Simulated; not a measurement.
A relaxation computed with an electronic-structure code, from input to last step.

```yaml
crystal:
  lattice:
    - [1.0e-10, 5.4944476069, -5.1427755738]
    - [4.7583312073, -2.7472238035, -5.1427755738]
    - [-4.7583312073, -2.7472238034, -5.1427755738]
  atoms:
    - { symbol: Al, position: [-0.0015104922, -0.0002329708, -0.0002329708] }
    - { symbol: Al, position: [0.333560312, 0.6668936454, 0.0009519651] }
    - { symbol: Al, position: [0.0025415404, 0.3358748737, 0.6679746852] }
    - { symbol: Al, position: [0.6664336959, 0.3318228411, -0.0002329708] }
    - { symbol: Al, position: [0.333560312, 0.0009519651, 0.6668936454] }
    - { symbol: Al, position: [0.0025415404, 0.6679746852, 0.3358748737] }
    - { symbol: Al, position: [0.6676186318, 0.6668936454, 0.6668936454] }
    - { symbol: Al, position: [0.3346413519, 0.3358748737, 0.3358748737] }
    - { symbol: Al, position: [0.6664336959, -0.0002329708, 0.3318228411] }
    - { symbol: Ga, position: [0.9495722037, 0.282905537, 0.282905537] }
    - { symbol: Ga, position: [0.2775553383, 0.9470783847, 0.2771701593] }
    - { symbol: Ga, position: [0.943836826, 0.6108886716, 0.9470783847] }
    - { symbol: Ga, position: [0.6137450514, 0.6108886716, 0.2771701593] }
    - { symbol: Ga, position: [0.2775553383, 0.2771701593, 0.9470783847] }
    - { symbol: Ga, position: [0.943836826, 0.9470783847, 0.6108886716] }
    - { symbol: Ga, position: [0.6109547927, 0.944288126, 0.944288126] }
    - { symbol: Ga, position: [0.2782724212, 0.6116057546, 0.6116057546] }
    - { symbol: Ga, position: [0.6137450514, 0.2771701593, 0.6108886716] }
    - { symbol: "N", position: [0.4052408643, 0.0756523142, 0.4067475788] }
    - { symbol: "N", position: [0.0734142455, 0.7385741976, 0.0756523142] }
    - { symbol: "N", position: [0.7423189809, 0.7385741976, 0.4067475788] }
    - { symbol: "N", position: [0.4052408643, 0.4067475788, 0.0756523142] }
    - { symbol: "N", position: [0.0734142455, 0.0756523142, 0.7385741976] }
    - { symbol: "N", position: [0.7391248087, 0.072458142, 0.072458142] }
    - { symbol: "N", position: [0.4074225556, 0.740755889, 0.740755889] }
    - { symbol: "N", position: [0.7423189809, 0.4067475788, 0.7385741976] }
    - { symbol: "N", position: [0.1230232881, 0.1212860259, 0.1212860259] }
    - { symbol: "N", position: [0.4571512327, 0.790484566, 0.1247490156] }
    - { symbol: "N", position: [0.1247708866, 0.45810422, 0.7926647591] }
    - { symbol: "N", position: [0.7879526925, 0.4563566214, 0.1212860259] }
    - { symbol: "N", position: [0.4571512327, 0.1247490156, 0.790484566] }
    - { symbol: "N", position: [0.1247708866, 0.7926647591, 0.45810422] }
    - { symbol: "N", position: [0.7914156823, 0.790484566, 0.790484566] }
    - { symbol: "N", position: [0.4593314258, 0.45810422, 0.45810422] }
    - { symbol: "N", position: [0.7879526925, 0.1212860259, 0.4563566214] }
  host:
    lattice:
      - [3.1722208049, 0.0, 0.0]
      - [-1.5861104024, 2.7472238034, 0.0]
      - [0.0, 0.0, 5.1427755738]
    atoms:
      - { symbol: Al, position: [0.0, 0.0, 0.9992953872] }
      - { symbol: Ga, position: [0.6666666667, 0.3333333333, 0.4972710445] }
      - { symbol: "N", position: [0.6666666667, 0.3333333333, 0.1116634303] }
      - { symbol: "N", position: [0.0, 0.0, 0.628170148] }
total_charge: 1
basis:
  ecutwfc: 420
  xc_grid: 2
kpoints:
  mp_grid: { grid: [2, 2, 2], shift: [0.5, 0.5, 0.5] }
hamiltonian:
  xc: pbe
scf:
  occupations: { method: gaussian, width: 0.01 }
output:
  forces: true
  stress: false
  eigenvalues: true
  charged_corrections:
    defect_position: [0.07388997, 0.4072233, 0.4072233]
    epsilon: [[9.3114, 0.0, 0.0], [0.0, 9.3114, 0.0], [0.0, 0.0, 10.5144]]
  write_density: true
  write_potential: true
  elf: true
  volumetric_format: npy
relax:
  adjacent_minimum: "off"
  f_tol: 0.025
  max_steps: 45
```

```bash
dft run input.yaml --threads 4 --pin off --max-ram 6144MiB --backend cpu --events-out ev --progress --plain --runs-dir out
```

Theory: DFT PBE, scalar-relativistic, plane waves, PAW.

The cell holds a point defect: N vacancy (site c), charge +1.

Of 6 frames 5 are shown, positions in Å and forces in eV/Å; the SCF threshold varies from step to step.

```xyz
35
Lattice="0.0000 5.4944 -5.1428 4.7583 -2.7472 -5.1428 -4.7583 -2.7472 -5.1428" Properties=species:S:1:pos:R:3:forces:R:3 pbc="T T T" step=1 free_energy_over_end_meV_per_atom=9.65
Al    0.0000   -0.0070    0.0102    0.0000   -0.2461    0.2661
Al    3.1688   -0.0020   -5.1500    0.1857    0.1072   -0.0424
Al   -1.5802   -2.7438   -5.1756   -1.1428   -0.6598    0.0015
Al    1.5800    2.7507   -5.1326   -0.2131    0.1230    0.2661
Al   -3.1688   -0.0020   -5.1500   -0.1857    0.1072   -0.0424
Al    1.5802   -2.7438   -5.1756    1.1428   -0.6598    0.0015
Al    0.0000    0.0040  -10.2928    0.0000   -0.2145   -0.0424
Al    0.0000   -0.0068   -5.1756    0.0000    1.3196    0.0015
Al   -1.5800    2.7507   -5.1326    0.2131    0.1230    0.2661
Ga    0.0000    3.6630   -7.7933    0.0000    0.0000    1.0630
Ga    3.1876   -1.8383   -7.7234   -0.0904    0.3937   -0.0213
Ga   -1.5997    0.9058  -12.8662    0.3862   -0.1186   -0.0213
Ga    1.5879    0.9325   -7.7234    0.2958   -0.2752   -0.0213
Ga   -3.1876   -1.8383   -7.7234    0.0904    0.3937   -0.0213
Ga    1.5997    0.9058  -12.8662   -0.3862   -0.1186   -0.0213
Ga    0.0000   -1.8315  -12.8545    0.0000    0.0000   -0.0305
Ga    0.0000   -1.8315   -7.7218    0.0000    0.0000   -0.7310
Ga   -1.5879    0.9325   -7.7234   -0.2958   -0.2752   -0.0213
N    -1.5755    0.9013   -4.5649    0.0684   -0.2653    0.0078
N     3.1544   -1.8335   -4.5649   -0.2640    0.0734    0.0078
N     1.5789    0.9322   -9.7077   -0.1955    0.1919    0.0078
N     1.5755    0.9013   -4.5649   -0.0684   -0.2653    0.0078
N    -3.1544   -1.8335   -4.5649    0.2640    0.0734    0.0078
N     0.0000    3.6630   -4.5464    0.0000    0.0000   -0.1401
N     0.0000   -1.8315   -9.7144    0.0000    0.0000    0.1160
N    -1.5789    0.9322   -9.7077    0.1955    0.1919    0.0078
N     0.0000    0.0095   -1.8802    0.0000   -0.5857   -0.7961
N     3.1678   -0.0026   -7.0579   -0.0965   -0.0557   -0.0051
N    -1.5919   -2.7506   -7.0741    0.3461    0.1998    0.5104
N     1.5944    2.7425   -7.0229   -0.5073    0.2929   -0.7961
N    -3.1678   -0.0026   -7.0579    0.0965   -0.0557   -0.0051
N     1.5919   -2.7506   -7.0741   -0.3461    0.1998    0.5104
N     0.0000    0.0051  -12.2006    0.0000    0.1115   -0.0051
N     0.0000    0.0067   -7.0741    0.0000   -0.3996    0.5104
N    -1.5944    2.7425   -7.0229    0.5073    0.2929   -0.7961
35
Lattice="0.0000 5.4944 -5.1428 4.7583 -2.7472 -5.1428 -4.7583 -2.7472 -5.1428" Properties=species:S:1:pos:R:3:forces:R:3 pbc="T T T" step=2 free_energy_over_end_meV_per_atom=1.45
Al    0.0000   -0.0157   -0.0143    0.0000    0.1747    0.2189
Al    3.1822    0.0058   -5.1516    0.0215    0.0124   -0.0125
Al   -1.6796   -2.8012   -5.1648   -0.0035   -0.0020    0.0973
Al    1.5725    2.7551   -5.1570    0.1513   -0.0874    0.2189
Al   -3.1822    0.0058   -5.1516   -0.0215    0.0124   -0.0125
Al    1.6796   -2.8012   -5.1648    0.0035   -0.0020    0.0973
Al    0.0000   -0.0115  -10.2944    0.0000   -0.0248   -0.0125
Al    0.0000    0.1080   -5.1648    0.0000    0.0041    0.0973
Al   -1.5725    2.7551   -5.1570   -0.1513   -0.0874    0.2189
Ga    0.0000    3.6630   -7.7586    0.0000    0.0000   -0.1644
Ga    3.1716   -1.8234   -7.7190    0.0051    0.1252   -0.0566
Ga   -1.5788    0.9122  -12.8617    0.1059   -0.0671   -0.0566
Ga    1.5928    0.9111   -7.7190    0.1110   -0.0581   -0.0566
Ga   -3.1716   -1.8234   -7.7190   -0.0051    0.1252   -0.0566
Ga    1.5788    0.9122  -12.8617   -0.1059   -0.0671   -0.0566
Ga    0.0000   -1.8315  -12.8703    0.0000    0.0000    0.0596
Ga    0.0000   -1.8315   -7.7323    0.0000    0.0000   -0.0946
Ga   -1.5928    0.9111   -7.7190   -0.1110   -0.0581   -0.0566
N    -1.6054    0.9234   -4.5548    0.2780   -0.1057   -0.1406
N     3.1885   -1.8186   -4.5548   -0.2305   -0.1879   -0.1406
N     1.5831    0.8952   -9.6976    0.0475    0.2936   -0.1406
N     1.6054    0.9234   -4.5548   -0.2780   -0.1057   -0.1406
N    -3.1885   -1.8186   -4.5548    0.2305   -0.1879   -0.1406
N     0.0000    3.6630   -4.5642    0.0000    0.0000   -0.1526
N     0.0000   -1.8315   -9.7096    0.0000    0.0000    0.1256
N    -1.5831    0.8952   -9.6976   -0.0475    0.2936   -0.1406
N     0.0000    0.0109   -1.9160    0.0000   -0.3545   -0.1858
N     3.1752    0.0017   -7.0547   -0.0422   -0.0244    0.0322
N    -1.5817   -2.7447   -7.0539    0.0441    0.0254    0.3201
N     1.5955    2.7418   -7.0588   -0.3070    0.1772   -0.1858
N    -3.1752    0.0017   -7.0547    0.0422   -0.0244    0.0322
N     1.5817   -2.7447   -7.0539   -0.0441    0.0254    0.3201
N     0.0000   -0.0035  -12.1974    0.0000    0.0488    0.0322
N     0.0000   -0.0051   -7.0539    0.0000   -0.0509    0.3201
N    -1.5955    2.7418   -7.0588    0.3070    0.1772   -0.1858
35
Lattice="0.0000 5.4944 -5.1428 4.7583 -2.7472 -5.1428 -4.7583 -2.7472 -5.1428" Properties=species:S:1:pos:R:3:forces:R:3 pbc="T T T" step=3 free_energy_over_end_meV_per_atom=0.25
Al    0.0000   -0.0127   -0.0177    0.0000    0.0447    0.1071
Al    3.1821    0.0057   -5.1496   -0.0045   -0.0026   -0.0255
Al   -1.6735   -2.7977   -5.1531   -0.0393   -0.0227    0.0103
Al    1.5751    2.7536   -5.1604    0.0387   -0.0223    0.1071
Al   -3.1821    0.0057   -5.1496    0.0045   -0.0026   -0.0255
Al    1.6735   -2.7977   -5.1531    0.0393   -0.0227    0.0103
Al    0.0000   -0.0114  -10.2923    0.0000    0.0051   -0.0255
Al    0.0000    0.1009   -5.1531    0.0000    0.0454    0.0103
Al   -1.5751    2.7536   -5.1604   -0.0387   -0.0223    0.1071
Ga    0.0000    3.6630   -7.7932    0.0000    0.0000   -0.0379
Ga    3.1699   -1.8227   -7.7193    0.0175    0.0562    0.0064
Ga   -1.5773    0.9134  -12.8621    0.0399   -0.0432    0.0064
Ga    1.5926    0.9093   -7.7193    0.0574   -0.0130    0.0064
Ga   -3.1699   -1.8227   -7.7193   -0.0175    0.0562    0.0064
Ga    1.5773    0.9134  -12.8621   -0.0399   -0.0432    0.0064
Ga    0.0000   -1.8315  -12.8722    0.0000    0.0000   -0.0038
Ga    0.0000   -1.8315   -7.7265    0.0000    0.0000   -0.0219
Ga   -1.5926    0.9093   -7.7193   -0.0574   -0.0130    0.0064
N    -1.6003    0.9202   -4.5571    0.1220   -0.0517   -0.0788
N     3.1832   -1.8215   -4.5571   -0.1058   -0.0798   -0.0788
N     1.5829    0.9012   -9.6999    0.0162    0.1315   -0.0788
N     1.6003    0.9202   -4.5571   -0.1220   -0.0517   -0.0788
N    -3.1832   -1.8215   -4.5571    0.1058   -0.0798   -0.0788
N     0.0000    3.6630   -4.5717    0.0000    0.0000   -0.0226
N     0.0000   -1.8315   -9.7021    0.0000    0.0000    0.0732
N    -1.5829    0.9012   -9.6999   -0.0162    0.1315   -0.0788
N     0.0000   -0.0034   -1.9284    0.0000   -0.1277   -0.1055
N     3.1749    0.0015   -7.0528   -0.0102   -0.0059    0.0202
N    -1.5793   -2.7433   -7.0383    0.0262    0.0152    0.1426
N     1.5832    2.7489   -7.0712   -0.1106    0.0638   -0.1055
N    -3.1749    0.0015   -7.0528    0.0102   -0.0059    0.0202
N     1.5793   -2.7433   -7.0383   -0.0262    0.0152    0.1426
N     0.0000   -0.0031  -12.1956    0.0000    0.0118    0.0202
N     0.0000   -0.0079   -7.0383    0.0000   -0.0303    0.1426
N    -1.5832    2.7489   -7.0712    0.1106    0.0638   -0.1055
35
Lattice="0.0000 5.4944 -5.1428 4.7583 -2.7472 -5.1428 -4.7583 -2.7472 -5.1428" Properties=species:S:1:pos:R:3:forces:R:3 pbc="T T T" step=4 free_energy_over_end_meV_per_atom=0.09
Al    0.0000   -0.0112   -0.0145    0.0000   -0.0340   -0.0821
Al    3.1811    0.0051   -5.1476   -0.0287   -0.0166    0.0158
Al   -1.6755   -2.7988   -5.1516    0.0480    0.0277    0.0074
Al    1.5764    2.7528   -5.1573   -0.0294    0.0170   -0.0821
Al   -3.1811    0.0051   -5.1476    0.0287   -0.0166    0.0158
Al    1.6755   -2.7988   -5.1516   -0.0480    0.0277    0.0074
Al    0.0000   -0.0102  -10.2904    0.0000    0.0332    0.0158
Al    0.0000    0.1032   -5.1516    0.0000   -0.0554    0.0074
Al   -1.5764    2.7528   -5.1573    0.0294    0.0170   -0.0821
Ga    0.0000    3.6630   -7.8131    0.0000    0.0000   -0.0522
Ga    3.1704   -1.8203   -7.7184    0.0255   -0.0503    0.0073
Ga   -1.5756    0.9117  -12.8612   -0.0562    0.0031    0.0073
Ga    1.5949    0.9086   -7.7184   -0.0308    0.0472    0.0073
Ga   -3.1704   -1.8203   -7.7184   -0.0255   -0.0503    0.0073
Ga    1.5756    0.9117  -12.8612    0.0562    0.0031    0.0073
Ga    0.0000   -1.8315  -12.8710    0.0000    0.0000   -0.0392
Ga    0.0000   -1.8315   -7.7203    0.0000    0.0000    0.0543
Ga   -1.5949    0.9086   -7.7184    0.0308    0.0472    0.0073
N    -1.5913    0.9173   -4.5626   -0.1100    0.0362    0.0410
N     3.1761   -1.8277   -4.5626    0.0863    0.0772    0.0410
N     1.5848    0.9105   -9.7053   -0.0237   -0.1133    0.0410
N     1.5913    0.9173   -4.5626    0.1100    0.0362    0.0410
N    -3.1761   -1.8277   -4.5626   -0.0863    0.0772    0.0410
N     0.0000    3.6630   -4.5728    0.0000    0.0000    0.0607
N     0.0000   -1.8315   -9.6904    0.0000    0.0000   -0.0592
N    -1.5848    0.9105   -9.7053    0.0237   -0.1133    0.0410
N     0.0000   -0.0144   -1.9391    0.0000    0.0666    0.0562
N     3.1755    0.0019   -7.0489    0.0114    0.0066   -0.0221
N    -1.5781   -2.7426   -7.0284   -0.0009   -0.0005   -0.0599
N     1.5737    2.7544   -7.0819    0.0577   -0.0333    0.0562
N    -3.1755    0.0019   -7.0489   -0.0114    0.0066   -0.0221
N     1.5781   -2.7426   -7.0284    0.0009   -0.0005   -0.0599
N     0.0000   -0.0037  -12.1917    0.0000   -0.0131   -0.0221
N     0.0000   -0.0092   -7.0284    0.0000    0.0010   -0.0599
N    -1.5737    2.7544   -7.0819   -0.0577   -0.0333    0.0562
35
Lattice="0.0000 5.4944 -5.1428 4.7583 -2.7472 -5.1428 -4.7583 -2.7472 -5.1428" Properties=species:S:1:pos:R:3:forces:R:3 pbc="T T T" step=6 free_energy_over_end_meV_per_atom=0.00
Al    0.0000   -0.0130   -0.0184    0.0000    0.0038    0.0075
Al    3.1814    0.0053   -5.1483    0.0029    0.0016    0.0007
Al   -1.6747   -2.7984   -5.1494   -0.0137   -0.0079    0.0032
Al    1.5748    2.7537   -5.1611    0.0033   -0.0019    0.0075
Al   -3.1814    0.0053   -5.1483   -0.0029    0.0016    0.0007
Al    1.6747   -2.7984   -5.1494    0.0137   -0.0079    0.0032
Al    0.0000   -0.0106  -10.2911    0.0000   -0.0033    0.0007
Al    0.0000    0.1023   -5.1494    0.0000    0.0158    0.0032
Al   -1.5748    2.7537   -5.1611   -0.0033   -0.0019    0.0075
Ga    0.0000    3.6630   -7.8177    0.0000    0.0000   -0.0137
Ga    3.1711   -1.8217   -7.7173   -0.0084    0.0059   -0.0056
Ga   -1.5771    0.9118  -12.8601    0.0093    0.0043   -0.0056
Ga    1.5940    0.9099   -7.7173    0.0009   -0.0102   -0.0056
Ga   -3.1711   -1.8217   -7.7173    0.0084    0.0059   -0.0056
Ga    1.5771    0.9118  -12.8601   -0.0093    0.0043   -0.0056
Ga    0.0000   -1.8315  -12.8742    0.0000    0.0000    0.0111
Ga    0.0000   -1.8315   -7.7199    0.0000    0.0000   -0.0022
Ga   -1.5940    0.9099   -7.7173   -0.0009   -0.0102   -0.0056
N    -1.5962    0.9196   -4.5604    0.0077   -0.0137   -0.0005
N     3.1806   -1.8247   -4.5604   -0.0158    0.0002   -0.0005
N     1.5844    0.9051   -9.7031   -0.0080    0.0136   -0.0005
N     1.5962    0.9196   -4.5604   -0.0077   -0.0137   -0.0005
N    -3.1806   -1.8247   -4.5604    0.0158    0.0002   -0.0005
N     0.0000    3.6630   -4.5715    0.0000    0.0000   -0.0111
N     0.0000   -1.8315   -9.6940    0.0000    0.0000    0.0075
N    -1.5844    0.9051   -9.7031    0.0080    0.0136   -0.0005
N     0.0000   -0.0137   -1.9381    0.0000    0.0126    0.0081
N     3.1760    0.0022   -7.0507   -0.0029   -0.0016    0.0015
N    -1.5786   -2.7429   -7.0285    0.0059    0.0034   -0.0058
N     1.5743    2.7540   -7.0809    0.0109   -0.0063    0.0081
N    -3.1760    0.0022   -7.0507    0.0029   -0.0016    0.0015
N     1.5786   -2.7429   -7.0285   -0.0059    0.0034   -0.0058
N     0.0000   -0.0043  -12.1935    0.0000    0.0033    0.0015
N     0.0000   -0.0087   -7.0285    0.0000   -0.0068   -0.0058
N    -1.5743    2.7540   -7.0809   -0.0109   -0.0063    0.0081
```

The run took 37 s on 4 threads of Arm Neoverse V2, on a shared host, peak memory 0.9 GiB.